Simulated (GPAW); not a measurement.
# SnS (Fm-3m) in GPAW: notebook

One crystal, SnS, is run at these levels: LDA, PBE; tasks: single point.

All numbers are computed with GPAW 26.7.0; they aren't measurements. Logs are shortened: lines on timing, memory, paths and dates and some standing lists are left out, and cuts for length are marked. The log counts tension as positive stress, the text compression.

## Step 1: The crystal as given

It takes space group Fm-3m (No. 225, cubic). Conventional cell: a = 5.800 Å, b = 5.800 Å, c = 5.800 Å, α = 90.00°, β = 90.00°, γ = 90.00°. Around Sn (site symmetry m-3m) lie 6 S at 2.90 Å. Around S (site symmetry m-3m) lie 6 Sn at 2.90 Å.

Measurements of this composition are mostly on another form, of space group No. 62.

## Step 2: Single point, LDA

run.py

```python
from ase import Atoms
from ase.dft.bandgap import bandgap
from ase.io import write
from ase.units import GPa
from gpaw import GPAW, PW

atoms = Atoms(['Sn', 'S'],
              cell=[[0.0, 2.9, 2.9],
                    [2.9, 0.0, 2.9],
                    [2.9, 2.9, 0.0]],
              scaled_positions=[[0.5, 0.5, 0.5],
                                [0.0, 0.0, 0.0]],
              pbc=True)

calc = GPAW(mode=PW(400),
            xc='LDA',
            kpts={'size': (7, 7, 7), 'gamma': True},
            occupations={'name': 'fermi-dirac', 'width': 0.05},
            nbands=19,
            maxiter=120,
            txt='gpaw.txt')
atoms.calc = calc
energy = atoms.get_potential_energy()
forces = atoms.get_forces()
stress = atoms.get_stress()
calc.write('gs.gpw')
write('result.traj', atoms)
print(f'Energy: {energy:.6f} eV')
print('Forces (eV/A):')
print(forces.round(4))
print('Stress (GPa):', (stress / GPa).round(3))
print('Fermi level:', round(calc.get_fermi_level(), 4), 'eV')
print(f'Gap: {bandgap(calc)[0]:.4f} eV, direct: {bandgap(calc, direct=True)[0]:.4f} eV')
```

Potentials or basis: the program's PAW data sets (release 1.2.1) made for this functional, pw.

The run is started by

```
OMP_NUM_THREADS=1 python run.py
```

gpaw.txt:

```text
__  _  _
 | _ |_)|_||  |
 |__||  | ||/\| - 26.7.0

Input parameters:
  mode=PW(ecut=400.0),
  kpts=MonkhorstPack(size=(7, 7, 7), gamma=True),
  maxiter=120,
  nbands=19,
  occupations=Occupations(name='fermi-dirac', width=0.05),
  xc=XC(name='LDA')

Diagonalizing LCAO Hamiltonian
Converting LCAO to pw mode

                Sn

       S

Atoms  # Å, Bohr magnetons
|   | symbol |        x |        y |        z |    initial magnetic moments |
|---|--------|----------|----------|----------|-----------------------------|
| 0 |     Sn | 2.900000 | 2.900000 | 2.900000 | ( 0.0000,  0.0000,  0.0000) |
| 1 |      S | 0.000000 | 0.000000 | 0.000000 | ( 0.0000,  0.0000,  0.0000) |

Unit cell  # Å
| periodic |        x |        y |        z |  lengths |    angles |
|----------|----------|----------|----------|----------|-----------|
|      yes | 0.000000 | 2.900000 | 2.900000 | 4.101219 | 60.000000 |
|      yes | 2.900000 | 0.000000 | 2.900000 | 4.101219 | 60.000000 |
|      yes | 2.900000 | 2.900000 | 0.000000 | 4.101219 | 60.000000 |

Number of symmetries: 48
Symmetry operations  # r_c * U_cc + t_c -> r_c
|    | kind |            matrix            |
|----|------|------------------------------|
|  0 |  σ   |  1, 0, 0,  1, 0,-1,  1,-1, 0 |
|  1 |  C2  |  1, 0, 0,  1,-1, 0,  1, 0,-1 |
|  2 |  E   |  1, 0, 0,  0, 1, 0,  0, 0, 1 |
|  3 |  σ   |  1, 0, 0,  0, 0, 1,  0, 1, 0 |
|  4 |  C4  |  1, 0,-1,  1, 0, 0,  1,-1, 0 |
|  5 |  S6  |  1, 0,-1,  1,-1, 0,  1, 0, 0 |
|  6 |  σ   |  1, 0,-1,  0, 1,-1,  0, 0,-1 |
|  7 |  C3  |  1, 0,-1,  0, 0,-1,  0, 1,-1 |
|  8 |  S6  |  1,-1, 0,  1, 0, 0,  1, 0,-1 |
|  9 |  C4  |  1,-1, 0,  1, 0,-1,  1, 0, 0 |
| 10 |  C3  |  1,-1, 0,  0,-1, 1,  0,-1, 0 |
| 11 |  σ   |  1,-1, 0,  0,-1, 0,  0,-1, 1 |
| 12 |  σ   |  0, 1, 0,  1, 0, 0,  0, 0, 1 |
| 13 |  C4  |  0, 1, 0,  0, 1,-1, -1, 1, 0 |
| 14 |  C3  |  0, 1, 0,  0, 0, 1,  1, 0, 0 |
| 15 |  S6  |  0, 1, 0, -1, 1, 0,  0, 1,-1 |
| 16 |  C2  |  0, 1,-1,  1, 0,-1,  0, 0,-1 |
| 17 |  σ   |  0, 1,-1,  0, 1, 0, -1, 1, 0 |
| 18 |  S4  |  0, 1,-1,  0, 0,-1,  1, 0,-1 |
| 19 |  C4  |  0, 1,-1, -1, 1, 0,  0, 1, 0 |
| 20 |  C3  |  0, 0, 1,  1, 0, 0,  0, 1, 0 |
| 21 |  σ   |  0, 0, 1,  0, 1, 0,  1, 0, 0 |
| 22 |  S6  |  0, 0, 1,  0,-1, 1, -1, 0, 1 |
| 23 |  C4  |  0, 0, 1, -1, 0, 1,  0,-1, 1 |
| 24 |  S4  |  0, 0,-1,  1, 0,-1,  0, 1,-1 |
| 25 |  C3  |  0, 0,-1,  0, 1,-1,  1, 0,-1 |
| 26 |  C2  |  0, 0,-1,  0,-1, 0, -1, 0, 0 |
| 27 |  S6  |  0, 0,-1, -1, 0, 0,  0,-1, 0 |
| 28 |  S4  |  0,-1, 1,  1,-1, 0,  0,-1, 0 |
| 29 |  C4  |  0,-1, 1,  0, 0, 1, -1, 0, 1 |
| 30 |  C2  |  0,-1, 1,  0,-1, 0,  1,-1, 0 |
| 31 |  σ   |  0,-1, 1, -1, 0, 1,  0, 0, 1 |
| 32 |  C3  |  0,-1, 0,  1,-1, 0,  0,-1, 1 |
| 33 |  S6  |  0,-1, 0,  0, 0,-1, -1, 0, 0 |
| 34 |  S4  |  0,-1, 0,  0,-1, 1,  1,-1, 0 |
| 35 |  C2  |  0,-1, 0, -1, 0, 0,  0, 0,-1 |
| 36 |  C2  | -1, 1, 0,  0, 1, 0,  0, 1,-1 |
| 37 |  S6  | -1, 1, 0,  0, 1,-1,  0, 1, 0 |
| 38 |  S4  | -1, 1, 0, -1, 0, 1, -1, 0, 0 |
| 39 |  C3  | -1, 1, 0, -1, 0, 0, -1, 0, 1 |
| 40 |  S6  | -1, 0, 1,  0, 0, 1,  0,-1, 1 |
| 41 |  C2  | -1, 0, 1,  0,-1, 1,  0, 0, 1 |
| 42 |  C3  | -1, 0, 1, -1, 1, 0, -1, 0, 0 |
| 43 |  S4  | -1, 0, 1, -1, 0, 0, -1, 1, 0 |
| 44 |  C2  | -1, 0, 0,  0, 0,-1,  0,-1, 0 |
| 45 |  i   | -1, 0, 0,  0,-1, 0,  0, 0,-1 |
| 46 |  σ   | -1, 0, 0, -1, 1, 0, -1, 0, 1 |
| 47 |  C2  | -1, 0, 0, -1, 0, 1, -1, 1, 0 |

BZ-sampling:
  Number of BZ points: 343
  Number of IBZ points: 20

  Monkhorst-Pack size: [7, 7, 7]
  Monkhorst-Pack shift: [0, 0, 0]

K-points  # in reciprocal-cell coordinates
|     |                                coordinates |     weight |
|-----|--------------------------------------------|------------|
|   0 | (  0.00000000,   0.00000000,   0.00000000) | 0.00291545 |
|   1 | (  0.14285714,   0.14285714,   0.00000000) | 0.01749271 |
|   2 | (  0.14285714,   0.14285714,   0.14285714) | 0.02332362 |
|   3 | (  0.28571429,   0.14285714,   0.14285714) | 0.03498542 |
|   4 | (  0.28571429,   0.28571429,   0.00000000) | 0.01749271 |
|   5 | (  0.28571429,   0.28571429,   0.14285714) | 0.06997085 |
|   6 | (  0.28571429,   0.28571429,   0.28571429) | 0.02332362 |
|   7 | (  0.42857143,  -0.28571429,  -0.28571429) | 0.03498542 |
|   8 | (  0.42857143,   0.28571429,  -0.42857143) | 0.13994169 |
|   9 | (  0.42857143,   0.28571429,  -0.28571429) | 0.06997085 |
| ... |                                            |            |
|  19 | (  0.42857143,   0.42857143,   0.42857143) | 0.02332362 |

Plane wave coefficients: 905
Cutoff: 400.0 eV

Spin-components: 1 (collinear spins)
Bands:           19
Projectors:      11
Spin-degeneracy: 2
Datatype:        complex128

Parallelization:
  kpt:    1
  domain: 1
  band:   1

Density:
  Valence electrons: 20.0
  Components: 1
  Grid points: [20 20 20]
  Charge: 0.0  # |e|

Potential:
  Grid points: [20 20 20]

species:
  Sn:
    name:    Tin
    Z:       50.0
    valence: 14
    core:    36
    charge:  0.0  # [|e|]
    compensation charges:
      type: gauss
      rc: 0.38  # [Å]
      lmax: 2
    cutoffs:
      filter: 2.23  # [Å]
      core: 2.35  # [Å]
    projectors
    | kind |    occ | energy [eV] | rcut [Å] |
    |------|--------|-------------|----------|
    |   5s |  2.000 |     -10.799 |    1.201 |
    |   5p |  2.000 |      -3.869 |    1.270 |
    |   4d | 10.000 |     -25.910 |    1.185 |
    |    s |        |      16.413 |    1.201 |
    |    p |        |      23.342 |    1.270 |
    |    d |        |       1.302 |    1.185 |

    Using partial waves for Sn as LCAO basis

  S:
    name:    Sulfur
    Z:       16.0
    valence: 6
    core:    10
    charge:  0.0  # [|e|]
    compensation charges:
      type: gauss
      rc: 0.24  # [Å]
      lmax: 2
    cutoffs:
      filter: 1.77  # [Å]
      core: 1.66  # [Å]
    projectors
    | kind |    occ | energy [eV] | rcut [Å] |
    |------|--------|-------------|----------|
    |   3s |  2.000 |     -17.278 |    0.974 |
    |   3p |  4.000 |      -7.106 |    0.979 |
    |    s |        |       9.933 |    0.974 |
    |    p |        |      20.105 |    0.979 |
    |    d |        |       0.000 |    0.900 |

    Using partial waves for S as LCAO basis

Reference energy: -178690.170754  # eV

eigensolver:
  PPCG
  Converge bands: occupied
  niter=2

density mixing:
  MSR1-Mixer
  Pratt-step length: 0.05
  Maximum mixing coefficient: 0.75
  Old densities: 10
  SVD Regularization: 0.005
  Good broyden scale: 1.0
  Trust region scale: 1.0
  Backstep threshold: 4.0
  History deletion threshold: 6.0
  Fourier metric: weight=20.0, sigma=0.015

occupation numbers:
  Fermi-Dirac:
    width: 0.0500  # eV

poisson solver:
  ecut: 3200.0  # eV

xc functional:
  name: None

convergence criteria:
- Maximum [total energy] change in last 3 cyles: 0.0005 eV / valence electron
- Maximum integral of absolute [dens]ity change: 0.0001 electrons / valence electron
- Maximum integral of absolute [eigenst]ate change: 4e-08 eV^2 / valence electron
maximum number of iterations: 120

SCF iterations
|iter     | |      energy | eigst |  dens |
|---------|-|-------------|-------|-------|
|iter:   1| |  -10.394787 | -0.20 |       |
|iter:   2| |  -10.327740 | -2.32 | -1.25 |
|iter:   3| |  -10.116329 | -2.18 | -1.30 |
|iter:   4| |  -10.114069 | -4.32 | -1.91 |
|iter:   5| |  -10.113686c| -5.00 | -2.29 |
|iter:   6| |  -10.113686c| -6.43 | -3.36 |
|iter:   7| |  -10.113686c| -7.50c| -3.85 |
|iter:   8| |  -10.113686c| -7.92c| -4.84c|

Converged in 8 steps
Energy contributions relative to reference atoms: (reference = -178690.170754)

Energy contributions:
  Kinetic:           9.614618
  Coulomb:         -10.418084
  Zero:              0.116427
  External:          0.000000
  Xc:               -9.426636
  Entropy:          -0.000022
  Spinorbit:         0.000000
  ----------------------------
  Free energy:     -10.113697
  Extrapolated:    -10.113686

dipole moment: (-18.603541, -18.603541, -18.603541)  # |e|*Ang

Fermi level: 6.287
Eigenvalues  # (at kpt = [0.000, 0.000, 0.000])
| band index |      eig [eV] | occ [0-2] |
|------------|---------------|-----------|
|          0 |       -15.422 |     2.000 |
|        ... |               |           |
|          2 |       -15.422 |     2.000 |
|          3 |       -15.421 |     2.000 |
|          4 |       -15.421 |     2.000 |
|          5 |        -7.908 |     2.000 |
|          6 |         1.123 |     2.000 |
|          7 |         3.495 |     2.000 |
[... 9 lines left out ...]
|         17 |        14.200 |     0.000 |
|         18 |        14.630 |     0.000 |

Gap: 0.885 eV
Transition (v -> c):
  (s=0, k=12, n=9, [0.43, 0.29, 0.29]) -> (s=0, k=12, n=10, [0.43, 0.29, 0.29])
No difference between direct/indirect transitions

Forces  # eV/Ang
|        x |        y |        z |
|----------|----------|----------|
| -0.00000 | -0.00000 | -0.00000 |  # Sn   0
|  0.00000 | -0.00000 |  0.00000 |  # S    1

Stress tensor  # eV/Ang^3
|        x |         y |         z |
|----------|-----------|-----------|
| 0.036691 |  0.000000 |  0.000000 |
| 0.000000 |  0.036691 | -0.000000 |
| 0.000000 | -0.000000 |  0.036691 |

# Writing to gs.gpw (mode='')
```

It took 3.2 s on 1 thread of AMD EPYC 9B45 (Zen 5), shared host; peak memory 0.14 GiB.

The run converged, but some of its settings lie outside the range that counts as converged, so its numbers aren't taken as properties of the crystal.

What came out:

```yaml
Free_energy: -10.1137 eV
Pressure: -5.9 GPa
```

Caveat: the cutoff is short for stress and forces, so pressures can be off by a GPa or more; this odd mesh misses L, where the gap lies, so gap, dielectric constants and Born charges aren't listed.

## Step 3: Single point, PBE

Edit run.py of step 2 so:

```diff
@@ -14,4 +14,4 @@
 
-calc = GPAW(mode=PW(400),
-            xc='LDA',
+calc = GPAW(mode=PW(450),
+            xc='PBE',
             kpts={'size': (7, 7, 7), 'gamma': True},
```

Potentials or basis: GPAW PAW data sets (gpaw-data 1.2.1), pw.

The run is started by

```
OMP_NUM_THREADS=1 python run.py
```

gpaw.txt:

```text
__  _  _
 | _ |_)|_||  |
 |__||  | ||/\| - 26.7.0

Input parameters:
  mode=PW(ecut=450.00000000000006),
  kpts=MonkhorstPack(size=(7, 7, 7), gamma=True),
  maxiter=120,
  nbands=19,
  occupations=Occupations(name='fermi-dirac', width=0.05),
  xc=XC(name='PBE')

Diagonalizing LCAO Hamiltonian
Converting LCAO to pw mode

                Sn

       S

Atoms  # Å, Bohr magnetons
|   | symbol |        x |        y |        z |    initial magnetic moments |
|---|--------|----------|----------|----------|-----------------------------|
| 0 |     Sn | 2.900000 | 2.900000 | 2.900000 | ( 0.0000,  0.0000,  0.0000) |
| 1 |      S | 0.000000 | 0.000000 | 0.000000 | ( 0.0000,  0.0000,  0.0000) |

Unit cell  # Å
| periodic |        x |        y |        z |  lengths |    angles |
|----------|----------|----------|----------|----------|-----------|
|      yes | 0.000000 | 2.900000 | 2.900000 | 4.101219 | 60.000000 |
|      yes | 2.900000 | 0.000000 | 2.900000 | 4.101219 | 60.000000 |
|      yes | 2.900000 | 2.900000 | 0.000000 | 4.101219 | 60.000000 |

Number of symmetries: 48
Symmetry operations  # r_c * U_cc + t_c -> r_c
|    | kind |            matrix            |
|----|------|------------------------------|
|  0 |  σ   |  1, 0, 0,  1, 0,-1,  1,-1, 0 |
|  1 |  C2  |  1, 0, 0,  1,-1, 0,  1, 0,-1 |
|  2 |  E   |  1, 0, 0,  0, 1, 0,  0, 0, 1 |
|  3 |  σ   |  1, 0, 0,  0, 0, 1,  0, 1, 0 |
|  4 |  C4  |  1, 0,-1,  1, 0, 0,  1,-1, 0 |
|  5 |  S6  |  1, 0,-1,  1,-1, 0,  1, 0, 0 |
|  6 |  σ   |  1, 0,-1,  0, 1,-1,  0, 0,-1 |
|  7 |  C3  |  1, 0,-1,  0, 0,-1,  0, 1,-1 |
|  8 |  S6  |  1,-1, 0,  1, 0, 0,  1, 0,-1 |
|  9 |  C4  |  1,-1, 0,  1, 0,-1,  1, 0, 0 |
| 10 |  C3  |  1,-1, 0,  0,-1, 1,  0,-1, 0 |
| 11 |  σ   |  1,-1, 0,  0,-1, 0,  0,-1, 1 |
| 12 |  σ   |  0, 1, 0,  1, 0, 0,  0, 0, 1 |
| 13 |  C4  |  0, 1, 0,  0, 1,-1, -1, 1, 0 |
| 14 |  C3  |  0, 1, 0,  0, 0, 1,  1, 0, 0 |
| 15 |  S6  |  0, 1, 0, -1, 1, 0,  0, 1,-1 |
| 16 |  C2  |  0, 1,-1,  1, 0,-1,  0, 0,-1 |
| 17 |  σ   |  0, 1,-1,  0, 1, 0, -1, 1, 0 |
| 18 |  S4  |  0, 1,-1,  0, 0,-1,  1, 0,-1 |
| 19 |  C4  |  0, 1,-1, -1, 1, 0,  0, 1, 0 |
| 20 |  C3  |  0, 0, 1,  1, 0, 0,  0, 1, 0 |
| 21 |  σ   |  0, 0, 1,  0, 1, 0,  1, 0, 0 |
| 22 |  S6  |  0, 0, 1,  0,-1, 1, -1, 0, 1 |
| 23 |  C4  |  0, 0, 1, -1, 0, 1,  0,-1, 1 |
| 24 |  S4  |  0, 0,-1,  1, 0,-1,  0, 1,-1 |
| 25 |  C3  |  0, 0,-1,  0, 1,-1,  1, 0,-1 |
| 26 |  C2  |  0, 0,-1,  0,-1, 0, -1, 0, 0 |
| 27 |  S6  |  0, 0,-1, -1, 0, 0,  0,-1, 0 |
| 28 |  S4  |  0,-1, 1,  1,-1, 0,  0,-1, 0 |
| 29 |  C4  |  0,-1, 1,  0, 0, 1, -1, 0, 1 |
| 30 |  C2  |  0,-1, 1,  0,-1, 0,  1,-1, 0 |
| 31 |  σ   |  0,-1, 1, -1, 0, 1,  0, 0, 1 |
| 32 |  C3  |  0,-1, 0,  1,-1, 0,  0,-1, 1 |
| 33 |  S6  |  0,-1, 0,  0, 0,-1, -1, 0, 0 |
| 34 |  S4  |  0,-1, 0,  0,-1, 1,  1,-1, 0 |
| 35 |  C2  |  0,-1, 0, -1, 0, 0,  0, 0,-1 |
| 36 |  C2  | -1, 1, 0,  0, 1, 0,  0, 1,-1 |
| 37 |  S6  | -1, 1, 0,  0, 1,-1,  0, 1, 0 |
| 38 |  S4  | -1, 1, 0, -1, 0, 1, -1, 0, 0 |
| 39 |  C3  | -1, 1, 0, -1, 0, 0, -1, 0, 1 |
| 40 |  S6  | -1, 0, 1,  0, 0, 1,  0,-1, 1 |
| 41 |  C2  | -1, 0, 1,  0,-1, 1,  0, 0, 1 |
| 42 |  C3  | -1, 0, 1, -1, 1, 0, -1, 0, 0 |
| 43 |  S4  | -1, 0, 1, -1, 0, 0, -1, 1, 0 |
| 44 |  C2  | -1, 0, 0,  0, 0,-1,  0,-1, 0 |
| 45 |  i   | -1, 0, 0,  0,-1, 0,  0, 0,-1 |
| 46 |  σ   | -1, 0, 0, -1, 1, 0, -1, 0, 1 |
| 47 |  C2  | -1, 0, 0, -1, 0, 1, -1, 1, 0 |

BZ-sampling:
  Number of BZ points: 343
  Number of IBZ points: 20

  Monkhorst-Pack size: [7, 7, 7]
  Monkhorst-Pack shift: [0, 0, 0]

K-points  # in reciprocal-cell coordinates
|     |                                coordinates |     weight |
|-----|--------------------------------------------|------------|
|   0 | (  0.00000000,   0.00000000,   0.00000000) | 0.00291545 |
|   1 | (  0.14285714,   0.14285714,   0.00000000) | 0.01749271 |
|   2 | (  0.14285714,   0.14285714,   0.14285714) | 0.02332362 |
|   3 | (  0.28571429,   0.14285714,   0.14285714) | 0.03498542 |
|   4 | (  0.28571429,   0.28571429,   0.00000000) | 0.01749271 |
|   5 | (  0.28571429,   0.28571429,   0.14285714) | 0.06997085 |
|   6 | (  0.28571429,   0.28571429,   0.28571429) | 0.02332362 |
|   7 | (  0.42857143,  -0.28571429,  -0.28571429) | 0.03498542 |
|   8 | (  0.42857143,   0.28571429,  -0.42857143) | 0.13994169 |
|   9 | (  0.42857143,   0.28571429,  -0.28571429) | 0.06997085 |
| ... |                                            |            |
|  19 | (  0.42857143,   0.42857143,   0.42857143) | 0.02332362 |

Plane wave coefficients: 1067
Cutoff: 450.00000000000006 eV

Spin-components: 1 (collinear spins)
Bands:           19
Projectors:      11
Spin-degeneracy: 2
Datatype:        complex128

Parallelization:
  kpt:    1
  domain: 1
  band:   1

Density:
  Valence electrons: 20.0
  Components: 1
  Grid points: [21 21 21]
  Charge: 0.0  # |e|

Potential:
  Grid points: [21 21 21]

species:
  Sn:
    name:    Tin
    Z:       50.0
    valence: 14
    core:    36
    charge:  0.0  # [|e|]
    compensation charges:
      type: gauss
      rc: 0.38  # [Å]
      lmax: 2
    cutoffs:
      filter: 2.23  # [Å]
      core: 2.35  # [Å]
    projectors
    | kind |    occ | energy [eV] | rcut [Å] |
    |------|--------|-------------|----------|
    |   5s |  2.000 |     -10.538 |    1.201 |
    |   5p |  2.000 |      -3.696 |    1.270 |
    |   4d | 10.000 |     -25.845 |    1.185 |
    |    s |        |      16.674 |    1.201 |
    |    p |        |      23.515 |    1.270 |
    |    d |        |       1.367 |    1.185 |

    Using partial waves for Sn as LCAO basis

  S:
    name:    Sulfur
    Z:       16.0
    valence: 6
    core:    10
    charge:  0.0  # [|e|]
    compensation charges:
      type: gauss
      rc: 0.24  # [Å]
      lmax: 2
    cutoffs:
      filter: 1.77  # [Å]
      core: 1.66  # [Å]
    projectors
    | kind |    occ | energy [eV] | rcut [Å] |
    |------|--------|-------------|----------|
    |   3s |  2.000 |     -17.254 |    0.974 |
    |   3p |  4.000 |      -7.008 |    0.979 |
    |    s |        |       9.957 |    0.974 |
    |    p |        |      20.203 |    0.979 |
    |    d |        |       0.000 |    0.900 |

    Using partial waves for S as LCAO basis

Reference energy: -178868.313205  # eV

eigensolver:
  PPCG
  Converge bands: occupied
  niter=2

density mixing:
  MSR1-Mixer
  Pratt-step length: 0.05
  Maximum mixing coefficient: 0.75
  Old densities: 10
  SVD Regularization: 0.005
  Good broyden scale: 1.0
  Trust region scale: 1.0
  Backstep threshold: 4.0
  History deletion threshold: 6.0
  Fourier metric: weight=20.0, sigma=0.015

occupation numbers:
  Fermi-Dirac:
    width: 0.0500  # eV

poisson solver:
  ecut: 3600.0000000000005  # eV

xc functional:
  name: PBE with 2 nearest neighbor stencil

convergence criteria:
- Maximum [total energy] change in last 3 cyles: 0.0005 eV / valence electron
- Maximum integral of absolute [dens]ity change: 0.0001 electrons / valence electron
- Maximum integral of absolute [eigenst]ate change: 4e-08 eV^2 / valence electron
maximum number of iterations: 120

SCF iterations
|iter     | |      energy | eigst |  dens |
|---------|-|-------------|-------|-------|
|iter:   1| |   -9.210288 | -0.17 |       |
|iter:   2| |   -9.139743 | -2.23 | -1.23 |
|iter:   3| |   -8.922430 | -2.04 | -1.28 |
|iter:   4| |   -8.924453 | -4.07 | -1.88 |
|iter:   5| |   -8.925352c| -4.57 | -2.24 |
|iter:   6| |   -8.925369c| -6.06 | -3.24 |
|iter:   7| |   -8.925372c| -7.08 | -3.70 |
|iter:   8| |   -8.925372c| -7.47c| -4.66c|

Converged in 8 steps
Energy contributions relative to reference atoms: (reference = -178868.313205)

Energy contributions:
  Kinetic:          12.386467
  Coulomb:         -12.807376
  Zero:              0.080002
  External:          0.000000
  Xc:               -8.584458
  Entropy:          -0.000013
  Spinorbit:         0.000000
  ----------------------------
  Free energy:      -8.925379
  Extrapolated:     -8.925372

dipole moment: (-18.639088, -18.639088, -18.639088)  # |e|*Ang

Fermi level: 6.671
Eigenvalues  # (at kpt = [0.000, 0.000, 0.000])
| band index |      eig [eV] | occ [0-2] |
|------------|---------------|-----------|
|          0 |       -15.263 |     2.000 |
|        ... |               |           |
|          2 |       -15.263 |     2.000 |
|          3 |       -15.259 |     2.000 |
|          4 |       -15.259 |     2.000 |
|          5 |        -7.653 |     2.000 |
|          6 |         1.554 |     2.000 |
|          7 |         3.761 |     2.000 |
[... 9 lines left out ...]
|         17 |        14.487 |     0.000 |
|         18 |        15.087 |     0.000 |

Gap: 0.941 eV
Transition (v -> c):
  (s=0, k=19, n=9, [0.43, 0.43, 0.43]) -> (s=0, k=12, n=10, [0.43, 0.29, 0.29])
Direct/indirect transitions are different
Direct gap: 0.954 eV
Transition at: (s=0, k=12, n=9, [0.43, 0.29, 0.29])

Forces  # eV/Ang
|       x |       y |        z |
|---------|---------|----------|
| 0.00000 | 0.00000 | -0.00000 |  # Sn   0
| 0.00000 | 0.00000 |  0.00000 |  # S    1

Stress tensor  # eV/Ang^3
|         x |         y |         z |
|-----------|-----------|-----------|
| -0.000965 | -0.000000 |  0.000000 |
| -0.000000 | -0.000965 | -0.000000 |
|  0.000000 | -0.000000 | -0.000965 |

# Writing to gs.gpw (mode='')
```

Wall time 6.7 s (1 thread of Intel Xeon 6975P-C (Granite Rapids), shared host); peak memory 0.14 GiB.

What came out:

* Free energy: -8.9254 eV
* Pressure: 0.2 GPa

Levels at points of the mesh, in eV from the Fermi level:
```tsv
k point	band 6	band 7	band 8	band 9	band 10	band 11	band 12	band 13	band 14	band 15
(0.00, 0.00, 0.00)	-14.32	-5.12	-2.91	-2.91	-2.91	4.50	4.50	4.50	5.62	5.62
```

Caveat: the cutoff is short for stress and forces, so pressures can be off by a GPa or more; this odd mesh misses L, where the gap lies, so gap, dielectric constants and Born charges aren't listed.
